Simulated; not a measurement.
# ThS: pressure against volume

The task here is to estimate one member of a computed series from the others.

Method: DFT PBE, scalar-relativistic.

**Starting point**

Symmetry: Fm-3m, No. 225, cubic system. The conventional cell has a = 5.682 Å, b = 5.682 Å, c = 5.682 Å, α = 90.00°, β = 90.00°, γ = 90.00°. Around Th (site symmetry m-3m) lie 6 S at 2.84 Å. Around S (site symmetry m-3m) lie 6 Th at 2.84 Å.

Structure file:

```cif
data_structure
_symmetry_space_group_name_H-M 'Fm-3m'
_symmetry_Int_Tables_number 225
_cell_length_a 5.6820
_cell_length_b 5.6820
_cell_length_c 5.6820
_cell_angle_alpha 90.000
_cell_angle_beta 90.000
_cell_angle_gamma 90.000
_cell_volume 183.44
loop_
_atom_site_label
_atom_site_type_symbol
_atom_site_symmetry_multiplicity
_atom_site_Wyckoff_symbol
_atom_site_fract_x
_atom_site_fract_y
_atom_site_fract_z
_atom_site_occupancy
Th1 Th 4 a 0.00000 0.00000 0.00000 1
S1 S 4 b 0.50000 0.00000 0.00000 1
```

The file gives the conventional cell by its symmetry; the runs use the cell typed in the input.

The cell is a deposited one (Crystallography Open Database entry 9008744); the temperature and pressure of the measurement aren't taken into account, and nothing was relaxed.

Atoms are numbered in the order of the input: Th1, S2.

Set-up of the first run:

input.yaml reads:

```yaml
crystal:
  lattice:
    - [0.0, 2.8026034013, 2.8026034013]
    - [2.8026034013, 0.0, 2.8026034013]
    - [2.8026034013, 2.8026034013, 0.0]
  atoms:
    - { symbol: Th, position: [0.0, 0.0, 0.0] }
    - { symbol: S, position: [0.5, 0.5, 0.5] }
kpoints:
  mp_grid: { grid: [8, 8, 8] }
scf:
  occupations: { method: fermi_dirac, width: 0.01 }
hamiltonian:
  xc: pbe
  pseudopotentials: { kind: all_electron, lapw: { basis_error: 0.001 } }
output:
  forces: true
  stress: true
  eigenvalues: true
```

Among the steps run: Volume × 0.96, LAPW; Volume × 0.96, PAW; Volume × 0.96, crystal datasets; Volume × 0.98, LAPW; Volume × 0.98, PAW; Volume × 1.02, LAPW; Volume × 1.02, PAW; Volume × 1.04, LAPW; Volume × 1.04, PAW; Volume × 1.04, crystal datasets.

One table of the session follows, with a row left open; its other results are not shown here.

```
          method  volume (Å³/atom)  pressure (GPa)
            LAPW            22.013            8.18
            LAPW            22.472            5.14
            LAPW            22.931            2.42
            LAPW            23.389           -0.03
            LAPW            23.848           -2.23
             PAW            22.013               ?
             PAW            22.472            5.09
             PAW            22.931            2.36
             PAW            23.389           -0.09
             PAW            23.848           -2.28
crystal datasets            22.013            8.18
crystal datasets            22.931            2.41
crystal datasets            23.848           -2.23
```

**Question.** Estimate the row for PAW, 22.013.

The run gave: pressure (GPa): 8.12. In the column «pressure (GPa)» it lies between LAPW, 22.472 (5.14) and LAPW, 22.013 (8.18).

To keep in mind: Warnings in the runs' records: gradients without spin orbit, crystal datasets made.

Run times: 13 timed runs behind this (inputs of 2 atoms) took 3.1 to 12 s of wall time each (median 5.2 s), on one thread (processor not recorded). The program was a development build.
